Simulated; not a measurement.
# ZnS with Cu replacing Zn: Gradients around a point defect

Defect: Cu replacing Zn, cell charge -1, 32 atoms; a supercell of ZnS (wurtzite type, P6_3mc) built from a COD entry, with all atoms left at the host's positions.

Space group P3m1 (No. 156); a = 7.6220, c = 12.4680 Å, γ = 120.00°.

| site | Wyckoff | site symmetry | x | y | z |
| --- | --- | --- | --- | --- | --- |
| Cu | 1a | 3m. | 0.0000 | 0.0000 | 0.0000 |
| Zn2 | 1a | 3m. | 0.0000 | 0.0000 | 0.5000 |
| Zn3 | 3d | .m. | 0.0000 | 0.5000 | 0.0000 |
| Zn4 | 3d | .m. | 0.0000 | 0.5000 | 0.5000 |
| Zn9 | 3d | .m. | 0.1667 | 0.8333 | 0.2500 |
| Zn10 | 3d | .m. | 0.1667 | 0.8333 | 0.7500 |
| Zn15 | 1c | 3m. | 0.6667 | 0.3333 | 0.2500 |
| Zn16 | 1c | 3m. | 0.6667 | 0.3333 | 0.7500 |
| S17 | 1a | 3m. | 0.0000 | 0.0000 | 0.1925 |
| S18 | 1a | 3m. | 0.0000 | 0.0000 | 0.6925 |
| S19 | 3d | .m. | 0.0000 | 0.5000 | 0.1925 |
| S20 | 3d | .m. | 0.0000 | 0.5000 | 0.6925 |
| S25 | 3d | .m. | 0.1667 | 0.8333 | 0.4425 |
| S26 | 3d | .m. | 0.1667 | 0.8333 | 0.9425 |
| S31 | 1c | 3m. | 0.6667 | 0.3333 | 0.4425 |
| S32 | 1c | 3m. | 0.6667 | 0.3333 | 0.9425 |

One atom of each set is listed.

Method: Kohn–Sham DFT, PBE, plane waves and PAW, scalar-relativistic, 420 eV cutoff, Γ-centred 3×3×2 k-points, Fermi–Dirac smearing 0.01 eV, cell charge -1.

V_zz is the principal component of the electric field gradient with the largest magnitude, η = (V_xx − V_yy)/V_zz and C_Q = eQV_zz/h.

Moments used: Q(63Cu) = -220.0 mb; Q(33S) = -69.40 mb; Q(67Zn) = 122.0 mb.

The last gradient column comes from a run on the pure host: its own cell of 4 atoms at the same lattice, PBE, 10×10×6 k-points, atoms as given. Small differences can come from the two k-meshes. The host run has forces up to 0.3 eV/Å, so its positions are off equilibrium and its gradients hang on them.

Q: What gradients do the nuclei at and around the defect feel?

A: The run is not spin-polarised.

```csv
site,atoms alike,distance (Å),to the next image (Å),V_zz (10²¹ V/m²),η,C_Q (MHz),V_zz (η) in the pure host
Cu,1,0.00,7.62,1.71,0.00,-9.10,Zn 1.82 (0.00)
S26,3,2.31,5.87,-3.86,0.19,6.48,-0.62 (0.00)
S17,1,2.40,7.99,-3.94,0.00,6.61,-0.62 (0.00)
Zn3,3,3.81,3.81,3.10,0.23,9.14,1.82 (0.00)
Zn9,3,3.82,6.60,2.49,0.49,7.34,1.82 (0.00)
Zn10,3,3.82,6.60,0.48,0.62,1.41,1.82 (0.00)
S31,1,7.06,7.06,-1.07,0.00,1.79,-0.62 (0.00)
Zn4,3,7.31,7.31,1.46,0.06,4.29,1.82 (0.00)
```

The nearest sites are listed, then the nearest (where missing) and the farthest of each element: 8 of 16 sites, with |V_zz| up to 2.30 on the others.

Against the pure host, among the host's own atoms, the gradient tensor moves most on S26 at 2.31 Å, by 4.12 along its most changed direction (V_zz from -0.62 to -3.86, now along another axis); on Zn4, the farthest listed (7.31 Å), it moves by 0.37. On S26 the largest value lies along another axis than in the host, so the two V_zz can't be compared directly.

The impurity has 4 S at 2.31–2.40 Å.

The defect repeats with the cell of 32 atoms, so it feels its images. Zn3, S31 and Zn4 lie about as near to a second image as to the first, so V_zz and η there (zeros too) aren't those beside a lone defect. A uniform background compensates the cell's charge. With a gap of 0.9 eV on this mesh, small gradients can still move by 0.1 × 10²¹ V/m² or more as the k-mesh gets denser. The neighbours have not yet relaxed around the defect (largest force 0.81 eV/Å), and relaxing can change the values around it severalfold.

The run took 2.6 min of wall time (2.6 min of CPU time) and 1.3 GiB at its peak, on 1 thread of Arm Neoverse V1 (aarch64; 8 cores open to the job, memory cap 3.0 GiB, no GPU), a shared host with a load of 1.2 a core.
